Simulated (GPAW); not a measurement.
The system is HfPbO3.

```xyz
5
Lattice="4.1555 0.0000 0.0000 0.0000 4.1555 0.0000 0.0000 0.0000 4.1555" Properties=species:S:1:pos:R:3 pbc="T T T"
Pb    0.0000    0.0000    0.0000
Hf    2.0777    2.0777    2.0777
O     2.0777    2.0777    0.0000
O     2.0777    0.0000    2.0777
O     0.0000    2.0777    2.0777
```

The cell comes from a database or a generator and needn't be the stable form of this composition.

Base run:

```yaml
Program: GPAW 26.7.0
Functional: PBEsol
Potentials_or_basis: PAW data sets generated in the run's folder for this functional
Cutoff: 800 eV
Basis: pw
k_mesh: 5 × 5 × 5
Occupations: fermi-dirac, width 0.05 eV
Spin: no spin polarisation
```

Its results: pressure -4.0 GPa.

The run is repeated on the same cell with these changes: functional from PBEsol to r2SCAN; potentials or basis from PAW data sets generated in the run's folder for this functional to GPAW PAW data sets (gpaw-data 1.2.1). What comes out?

Pressure -2.7 GPa.

Caveats: the PAW data sets were made with another functional, which shifts forces and pressure a little (some runs).

Not every run made on this cell is shown here.

Wall times with 5 atoms in the input: PBEsol band structure, 3.6 min on one thread of Arm Neoverse V1; r2SCAN band structure, 7.4 min on one thread of Arm Neoverse V2. The times give a sense of scale, and aren't a controlled comparison. The hosts were shared, so the times are rough.
